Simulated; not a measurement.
# InAs (F-43m): equation of state

How stiff is InAs in PBE, and what volume does it want? The cell is scaled to several volumes.

Everything below comes from runs of the program. Logs are shortened: lines on timing, memory, paths and dates and some standing lists are left out, and cuts for length are marked.

### 1 The structure

The structure is cubic, space group F-43m (No. 216). Conventional cell: a = 6.036 Å, b = 6.036 Å, c = 6.036 Å, α = 90.00°, β = 90.00°, γ = 90.00°. In (site symmetry -43m) is surrounded by 4 As at 2.61 Å. As (site symmetry -43m) is surrounded by 4 In at 2.61 Å.

### 2 Single point, PBE, 25.84 Å³/atom (volume scaled by 0.94)

Contents of input.yaml:

```yaml
crystal:
  lattice:
    - [0.0, 2.9563908761, 2.9563908761]
    - [2.9563908761, 0.0, 2.9563908761]
    - [2.9563908761, 2.9563908761, 0.0]
  atoms:
    - { symbol: In, position: [0.0, 0.0, 0.0] }
    - { symbol: As, position: [0.75, 0.75, 0.75] }
hamiltonian:
  xc: pbe
  pseudopotentials: { kind: paw }
kpoints:
  mp_grid: { grid: [8, 8, 8] }
scf:
  occupations: { method: fermi_dirac, width: 0.05 }
output:
  forces: true
  stress: true
  eigenvalues: true
```

Potentials or basis: built-in PAW.

Started as:

```sh
$ dft run input.yaml --threads 1 --pin off --max-ram 2560MiB --backend cpu --events-out ev --progress --plain --runs-dir out
```

What it wrote:

```text
Warning: RAYON_NUM_THREADS=1 ignored (pool sized by the plan → 1); use --threads N
Engine: dft, x86_64-unknown-linux-gnu
Pseudopotentials: kind: paw
Pseudopotential: In, paw, valence charge 13, recommended cutoff 420 eV (normal), In.paw
Pseudopotential: As, paw, valence charge 15, recommended cutoff 420 eV (normal), As.paw
Functional definition: PBE
  parameter kappa = 0.804
  parameter beta = 0.06672455060314922
  exchange = pbe_x(kappa = kappa, mu = beta*pi^2/3)
  correlation = pbe_c(beta = beta)
Crystal: 2 atoms, lattice volume = 51.679 Å³
Basis set: ecut = 420 eV, 965 PW (Γ), exchange–correlation on 60×60×60 points (8 copies of the dense FFT grid, shifted against one another)
Bands: 18, of which v1, the nominal top of the filled ones, is band 14 counted from 1 (13 counted from 0)
Symmetry: 24 space group operations
Space group: F-43m (ITA 216), of the structure as read, at distance tolerance 3.7e-5 Å
k-points: 29 of 512 (time reversal used)
Non-local potential: In, projectors of the file, l = 0: 2, l = 1: 2, l = 2: 2, l = 3: 2
Non-local potential: As, projectors of the file, l = 0: 2, l = 1: 2, l = 2: 3, l = 3: 1
PAW form: soft (Blöchl's): semilocal exchange-correlation on the pseudo side does not see the compensation charge
PAW one-centre angular grid: In, 590 points (default); XC on 64 Gauss nodes
PAW one-centre angular grid: As, 590 points (default); XC on 64 Gauss nodes
Initial density: superposition of atomic densities (neutral atoms: chi_scale 0, normalization atom), corrected by the library's trained network
Initial wavefunctions: pseudopotential atomic-orbital guess
Functional: x = pbe(κ = 0.804, μ = 0.2195149727645171), c = pbe(β = 0.06672455060314922)
SCF iter   1: F=—  HF=-10454.280752 eV  |F-HF|=—  |Δ(HF+E_count)|=         —  Δρ=2.14e-3  dr2=4.80e-3  ethr=1.77e-3  ⟨swp⟩=6.0  Hψ=2572  notcnv=0
preconditioner: auto → none  [insulator: Δε(μ)=0.129 eV  Ē_g=15.063 eV  σ=0.050 eV  W_gap=0.51  n_scr=14 (ndim 8)  ℏωp=21.9 eV  f_vac=0.084  D(μ)=0.04/eV (n_scr^D=0)  ε∞_Penn≈3.1]
SCF iter   2: F=—  HF=-10454.278354 eV  |F-HF|=—  |Δ(HF+E_count)|=   2.40e-3  Δρ=8.59e-4  dr2=3.76e-4  ethr=1.71e-5  ⟨swp⟩=2.0  Hψ=1123  notcnv=0
SCF iter   3: F=—  HF=-10454.278267 eV  |F-HF|=—  |Δ(HF+E_count)|=   8.71e-5  Δρ=2.43e-4  dr2=3.23e-5  ethr=1.34e-6  ⟨swp⟩=2.0  Hψ=784  notcnv=0
SCF iter   4: F=—  HF=-10454.278289 eV  |F-HF|=—  |Δ(HF+E_count)|=   2.17e-5  Δρ=8.79e-5  dr2=3.63e-6  ethr=1.16e-7  ⟨swp⟩=2.0  Hψ=638  notcnv=0
SCF iter   5: F=—  HF=-10454.278293 eV  |F-HF|=—  |Δ(HF+E_count)|=   4.79e-6  Δρ=2.50e-5  dr2=3.33e-7  ethr=1.30e-8  ⟨swp⟩=2.0  Hψ=929  notcnv=0
SCF iter   6: F=-10454.278293 eV  HF=-10454.278293 eV  |F-HF|=1.69e-9  |Δ(HF+E_count)|=   1.27e-7  Δρ=4.00e-6  dr2=5.95e-9  ethr=3.57e-10  ⟨swp⟩=5.8  Hψ=2434  notcnv=0
SCF 1 converged in 6 iterations: F = -10454.278293 eV  dr2 = 5.95e-9
SCF converged after 6 iterations
Free energy (F): -10454.278293 eV
Harris-Foulkes:  -10454.278293 eV  (|F-HF|=1.69e-9)
Internal energy: -10454.277936 eV  (E = F + TS)
E sigma→0 (E₀):  -10454.278115 eV
Entropy (-TS):   -0.000357 eV (-0.179 meV/atom)
Fermi energy:    8.898964 eV
--- Per-component energies (eV) ---
  E_band       = -289.443704
  E_kinetic    = 349.345034
  E_local      = -3183.887760  (includes V_loc(G=0)·N_el)
  E_nonlocal   = -303.171385
  E_hartree    = 1550.422967
  E_xc         = -295.674239
  E_vxc        = -180.177976  (∫ρ·V_xc dr)
  E_paw        = -5990.835592  (= ΣΔE_a)
  E_vpaw       = -72.400986  (= ΣTr[D̂ρ^β])
  E_aug_tail   = 0.000033  (compensation charges beyond the density's cutoff)
  E_ewald      = -2580.476995
  E_smearing   = -0.000357  (= −TS)
  E_closure    = 0.000000  (closes the sum)
  Σ components = -10454.278293   (vs F -10454.278293, Δ=0.00e0)
--- Forces (eV/Å), atoms counted from 1 ---
  atom   1  In    -0.00000000     0.00000000    -0.00000000
  atom   2  As     0.00000000    -0.00000000     0.00000000
  max |Σ_I F_I| component: 2.34e-16 eV/Å
--- Stress (GPa, compression-positive) ---
        9.079075      -0.000000      -0.000000
       -0.000000       9.079075       0.000000
       -0.000000       0.000000       9.079075
  P = ⅓ Tr σ = 9.0791 GPa (90.791 kbar)
--- Band table (eV; the first three rows and the last of 29) ---
  k-point 0: bands = ["-26.2722", "-26.2722", "-26.2722", "-26.2621", "-26.2621", "-5.7564", "-5.7564", "-5.7564", "-5.5997", "-5.5997", "-3.5354", "8.7883", "8.7883", "8.7883", "8.9354", "12.7303", "12.7303", "12.7303"]
  k-point 1: bands = ["-26.2722", "-26.2722", "-26.2722", "-26.2621", "-26.2621", "-5.7841", "-5.7489", "-5.7489", "-5.6000", "-5.6000", "-3.3523", "6.9349", "8.5732", "8.5732", "10.1128", "12.9410", "13.0357", "13.0357"]
  k-point 2: bands = ["-26.2723", "-26.2721", "-26.2721", "-26.2620", "-26.2620", "-5.8446", "-5.7329", "-5.7329", "-5.5985", "-5.5985", "-2.8511", "4.9616", "8.1548", "8.1548", "10.2093", "13.4901", "13.4901", "14.1644"]
  k-point 28: bands = ["-26.2722", "-26.2722", "-26.2716", "-26.2621", "-26.2616", "-5.9607", "-5.6918", "-5.6636", "-5.6195", "-5.5905", "-1.1601", "2.8162", "5.5461", "5.6146", "13.1013", "13.2928", "13.9749", "14.9075"]
```

Run time: 2 s. Hardware: 1 thread of Intel Xeon 6975P-C (Granite Rapids), shared host; peak memory 0.37 GiB.

Results:

| Item | Value |
| --- | --- |
| Free energy | -10454.2783 eV |
| Pressure | 9.1 GPa |
| Band gap on the k mesh | 0.15 eV, direct |

Caveat: spin-orbit coupling is left out, which moves the levels of the heavy elements.

### 3 Single point, PBE, 26.39 Å³/atom (volume scaled by 0.96)

Edit input.yaml of step 2 so:

```diff
@@ -2,5 +2,5 @@
   lattice:
-    - [0.0, 2.9563908761, 2.9563908761]
-    - [2.9563908761, 0.0, 2.9563908761]
-    - [2.9563908761, 2.9563908761, 0.0]
+    - [0.0, 2.9772112161, 2.9772112161]
+    - [2.9772112161, 0.0, 2.9772112161]
+    - [2.9772112161, 2.9772112161, 0.0]
   atoms:
```

Potentials or basis: built-in PAW.

Started as:

```sh
$ dft run input.yaml --threads 1 --pin off --max-ram 2560MiB --backend cpu --events-out ev --progress --plain --runs-dir out
```

Run time: 1.7 s. Hardware: 1 thread of Intel Xeon 6975P-C (Granite Rapids), shared host; peak memory 0.37 GiB.

Results (log left out):

```
Free energy            : -10454.3344 eV
Pressure               : 7.3 GPa
Band gap on the k mesh : none (metal or under the smearing width)
```

### 4 Single point, PBE, 26.94 Å³/atom (volume scaled by 0.98)

Edit input.yaml of step 3 so:

```diff
@@ -2,5 +2,5 @@
   lattice:
-    - [0.0, 2.9772112161, 2.9772112161]
-    - [2.9772112161, 0.0, 2.9772112161]
-    - [2.9772112161, 2.9772112161, 0.0]
+    - [0.0, 2.9977443561, 2.9977443561]
+    - [2.9977443561, 0.0, 2.9977443561]
+    - [2.9977443561, 2.9977443561, 0.0]
   atoms:
```

Started as:

```sh
$ dft run input.yaml --threads 1 --pin off --max-ram 2560MiB --backend cpu --events-out ev --progress --plain --runs-dir out
```

Run time: 1.9 s. Hardware: 1 thread of Intel Xeon 6975P-C (Granite Rapids), shared host; peak memory 0.36 GiB.

The run converged. Its results:

```
Free energy            : -10454.3791 eV
Pressure               : 5.7 GPa
Band gap on the k mesh : none (metal or under the smearing width)
```

### 5 Single point, PBE, 27.49 Å³/atom

Edit input.yaml of step 4 so:

```diff
@@ -2,5 +2,5 @@
   lattice:
-    - [0.0, 2.9977443561, 2.9977443561]
-    - [2.9977443561, 0.0, 2.9977443561]
-    - [2.9977443561, 2.9977443561, 0.0]
+    - [0.0, 3.018, 3.018]
+    - [3.018, 0.0, 3.018]
+    - [3.018, 3.018, 0.0]
   atoms:
@@ -19 +19,5 @@
   eigenvalues: true
+  write_density: true
+  write_potential: true
+  elf: true
+  volumetric_format: npy
```

Potentials or basis: built-in PAW.

Started as:

```sh
$ dft run input.yaml --threads 1 --pin off --max-ram 2560MiB --backend cpu --events-out ev --progress --plain --runs-dir out
```

What it wrote:

```text
Warning: RAYON_NUM_THREADS=1 ignored (pool sized by the plan → 1); use --threads N
[... 9 set-up lines as earlier in the session ...]
Crystal: 2 atoms, lattice volume = 54.978 Å³
Basis set: ecut = 420 eV, 1067 PW (Γ), exchange–correlation on 60×60×60 points (8 copies of the dense FFT grid, shifted against one another)
Bands: 18, of which v1, the nominal top of the filled ones, is band 14 counted from 1 (13 counted from 0)
[... 1 set-up line as earlier in the session ...]
Space group: F-43m (ITA 216), of the structure as read, at distance tolerance 3.8e-5 Å
k-points: 29 of 512 (time reversal used)
[... 8 set-up lines as earlier in the session ...]
SCF iter   1: F=—  HF=-10454.416335 eV  |F-HF|=—  |Δ(HF+E_count)|=         —  Δρ=2.35e-3  dr2=6.56e-3  ethr=1.77e-3  ⟨swp⟩=6.0  Hψ=2563  notcnv=0
preconditioner: auto → none  [insulator: Δε(μ)=0.941 eV  Ē_g=14.778 eV  σ=0.050 eV  W_gap=0.72  n_scr=14 (ndim 8)  ℏωp=21.2 eV  f_vac=0.106  D(μ)=0.06/eV (n_scr^D=0)  ε∞_Penn≈3.1]
SCF iter   2: F=—  HF=-10454.413475 eV  |F-HF|=—  |Δ(HF+E_count)|=   2.86e-3  Δρ=1.01e-3  dr2=5.77e-4  ethr=2.34e-5  ⟨swp⟩=2.0  Hψ=1129  notcnv=0
SCF iter   3: F=—  HF=-10454.413346 eV  |F-HF|=—  |Δ(HF+E_count)|=   1.29e-4  Δρ=2.92e-4  dr2=5.42e-5  ethr=2.06e-6  ⟨swp⟩=2.0  Hψ=784  notcnv=0
SCF iter   4: F=—  HF=-10454.413382 eV  |F-HF|=—  |Δ(HF+E_count)|=   3.59e-5  Δρ=1.00e-4  dr2=5.60e-6  ethr=1.94e-7  ⟨swp⟩=2.0  Hψ=638  notcnv=0
SCF iter   5: F=—  HF=-10454.413390 eV  |F-HF|=—  |Δ(HF+E_count)|=   7.81e-6  Δρ=3.18e-5  dr2=5.95e-7  ethr=2.00e-8  ⟨swp⟩=2.0  Hψ=929  notcnv=0
SCF iter   6: F=-10454.413390 eV  HF=-10454.413390 eV  |F-HF|=5.48e-9  |Δ(HF+E_count)|=   1.04e-7  Δρ=5.34e-6  dr2=1.15e-8  ethr=3.57e-10  ⟨swp⟩=9.5  Hψ=3915  notcnv=0
SCF 1 converged in 6 iterations: F = -10454.413390 eV  dr2 = 1.15e-8
  Residual-converged pass: ⟨swp⟩=1.0  Hψ=639  notcnv=0  max |occ|·‖R‖ = 7.1e-9 eV (tolerance 1.0e-8 eV)  dr2=1.15e-8  dr2_onsite=3.07e-8  max |Δocc| = 6.0e-11
SCF converged after 6 iterations
Free energy (F): -10454.413390 eV
Harris-Foulkes:  -10454.413390 eV  (|F-HF|=5.48e-9)
Internal energy: -10454.412841 eV  (E = F + TS)
E sigma→0 (E₀):  -10454.413115 eV
Entropy (-TS):   -0.000548 eV (-0.274 meV/atom)
Fermi energy:    7.970398 eV
--- Per-component energies (eV) ---
  E_band       = -309.880633
  E_kinetic    = 347.392652
  E_local      = -3267.660629  (includes V_loc(G=0)·N_el)
  E_nonlocal   = -303.266842
  E_hartree    = 1582.486419
  E_xc         = -294.805638
  E_vxc        = -178.992881  (∫ρ·V_xc dr)
  E_paw        = -5990.759421  (= ΣΔE_a)
  E_vpaw       = -72.331155  (= ΣTr[D̂ρ^β])
  E_aug_tail   = 0.000035  (compensation charges beyond the density's cutoff)
  E_ewald      = -2527.799418
  E_smearing   = -0.000548  (= −TS)
  E_closure    = 0.000000  (closes the sum)
  Σ components = -10454.413390   (vs F -10454.413390, Δ=0.00e0)
--- Forces (eV/Å), atoms counted from 1 ---
  atom   1  In    -0.00000000     0.00000000     0.00000000
  atom   2  As     0.00000000    -0.00000000     0.00000000
  max |Σ_I F_I| component: 1.67e-16 eV/Å
--- Stress (GPa, compression-positive) ---
        4.291896       0.000000      -0.000000
        0.000000       4.291896       0.000000
       -0.000000       0.000000       4.291896
  P = ⅓ Tr σ = 4.2919 GPa (42.919 kbar)
--- Band table (eV; the first three rows and the last of 29) ---
  k-point 0: bands = ["-27.0527", "-27.0527", "-27.0527", "-27.0447", "-27.0447", "-6.4759", "-6.4759", "-6.4759", "-6.3479", "-6.3479", "-3.9771", "7.7517", "7.9221", "7.9221", "7.9221", "11.8424", "11.8424", "11.8424"]
  k-point 1: bands = ["-27.0527", "-27.0527", "-27.0527", "-27.0446", "-27.0446", "-6.4967", "-6.4699", "-6.4699", "-6.3480", "-6.3480", "-3.8139", "6.0425", "7.7287", "7.7287", "9.0419", "11.9984", "12.1243", "12.1243"]
  k-point 2: bands = ["-27.0527", "-27.0526", "-27.0526", "-27.0446", "-27.0446", "-6.5434", "-6.4570", "-6.4570", "-6.3467", "-6.3467", "-3.3673", "4.2190", "7.3476", "7.3476", "9.1850", "12.5596", "12.5596", "13.1050"]
  k-point 28: bands = ["-27.0527", "-27.0527", "-27.0522", "-27.0446", "-27.0443", "-6.6394", "-6.4244", "-6.4001", "-6.3636", "-6.3398", "-1.8932", "2.2131", "4.9524", "5.0343", "12.1613", "12.2212", "12.9436", "14.0177"]
```

rho_z.tsv:

```text
# z_ang	rho[e/angstrom^3]
# format = dft-planar-average/11
# lattice	0.000000000	3.018000000	3.018000000
# lattice	3.018000000	0.000000000	3.018000000
# lattice	3.018000000	3.018000000	0.000000000
# sites	2
# site	49	0.000000000	0.000000000	0.000000000
# site	33	4.527000000	4.527000000	4.527000000
0.000000	8.503834e-1
0.142270	7.894550e-1
0.284540	6.766279e-1
0.426810	5.368979e-1
0.569080	3.979764e-1
0.711349	2.803645e-1
[... 22 lines left out ...]
3.983557	8.178019e-1
4.125827	8.525068e-1
```

Wall time 2.3 s (1 thread of Intel Xeon 6975P-C (Granite Rapids), shared host); peak memory 0.38 GiB.

What came out:

```yaml
Free_energy: -10454.4134 eV
Pressure: 4.3 GPa
Band_gap_on_the_k_mesh: none (metal or under the smearing width)
```

### 6 Single point, PBE, 28.04 Å³/atom (volume scaled by 1.02)

Edit input.yaml of step 5 so:

```diff
@@ -2,5 +2,5 @@
   lattice:
-    - [0.0, 3.018, 3.018]
-    - [3.018, 0.0, 3.018]
-    - [3.018, 3.018, 0.0]
+    - [0.0, 3.0379873375, 3.0379873375]
+    - [3.0379873375, 0.0, 3.0379873375]
+    - [3.0379873375, 3.0379873375, 0.0]
   atoms:
@@ -19,5 +19 @@
   eigenvalues: true
-  write_density: true
-  write_potential: true
-  elf: true
-  volumetric_format: npy
```

Potentials or basis: built-in PAW.

Started as:

```sh
$ dft run input.yaml --threads 1 --pin off --max-ram 2560MiB --backend cpu --events-out ev --progress --plain --runs-dir out
```

Wall time 1.8 s (1 thread of Intel Xeon 6975P-C (Granite Rapids), shared host); peak memory 0.37 GiB.

It converged, with:

- Free energy: -10454.4384 eV
- Pressure: 3.0 GPa
- Band gap on the k mesh: none (metal or under the smearing width)

### 7 Single point, PBE, 28.59 Å³/atom (volume scaled by 1.04)

Edit input.yaml of step 6 so:

```diff
@@ -2,5 +2,5 @@
   lattice:
-    - [0.0, 3.0379873375, 3.0379873375]
-    - [3.0379873375, 0.0, 3.0379873375]
-    - [3.0379873375, 3.0379873375, 0.0]
+    - [0.0, 3.0577150807, 3.0577150807]
+    - [3.0577150807, 0.0, 3.0577150807]
+    - [3.0577150807, 3.0577150807, 0.0]
   atoms:
```

Started as:

```sh
$ dft run input.yaml --threads 1 --pin off --max-ram 2560MiB --backend cpu --events-out ev --progress --plain --runs-dir out
```

It took 1.8 s on 1 thread of Intel Xeon 6975P-C (Granite Rapids), shared host; peak memory 0.37 GiB.

It converged, with:

```yaml
Free_energy: -10454.4549 eV
Pressure: 1.8 GPa
Band_gap_on_the_k_mesh: none (metal or under the smearing width)
```

### 8 Single point, PBE, 29.14 Å³/atom (volume scaled by 1.06)

Edit input.yaml of step 7 so:

```diff
@@ -2,5 +2,5 @@
   lattice:
-    - [0.0, 3.0577150807, 3.0577150807]
-    - [3.0577150807, 0.0, 3.0577150807]
-    - [3.0577150807, 3.0577150807, 0.0]
+    - [0.0, 3.0771914981, 3.0771914981]
+    - [3.0771914981, 0.0, 3.0771914981]
+    - [3.0771914981, 3.0771914981, 0.0]
   atoms:
@@ -19 +19,5 @@
   eigenvalues: true
+  write_density: true
+  write_potential: true
+  elf: true
+  volumetric_format: npy
```

Started as:

```sh
$ dft run input.yaml --threads 1 --pin off --max-ram 2560MiB --backend cpu --events-out ev --progress --plain --runs-dir out
```

Wall time 2.3 s (1 thread of Intel Xeon 6975P-C (Granite Rapids), shared host); peak memory 0.38 GiB.

Results (log left out):

```
Free energy            : -10454.4639 eV
Pressure               : 0.8 GPa
Band gap on the k mesh : none (metal or under the smearing width)
```

### 9 Equation of state, PBE

Potentials or basis: built-in PAW.

No new run: the results of the series are fitted here.

Results:

- Equilibrium volume: 29.59 Å³/atom (rough: see the caveat)
- Bulk modulus: 49 GPa (rough)

Energy against volume, from the lowest point:
```csv
volume (Å³/atom),energy (meV/atom)
25.840,92.78
26.389,64.71
26.939,42.38
27.489,25.24
28.039,12.76
28.588,4.49
29.138,0.00
```

Caveat: the minimum lies near or beyond the end of the volumes run.
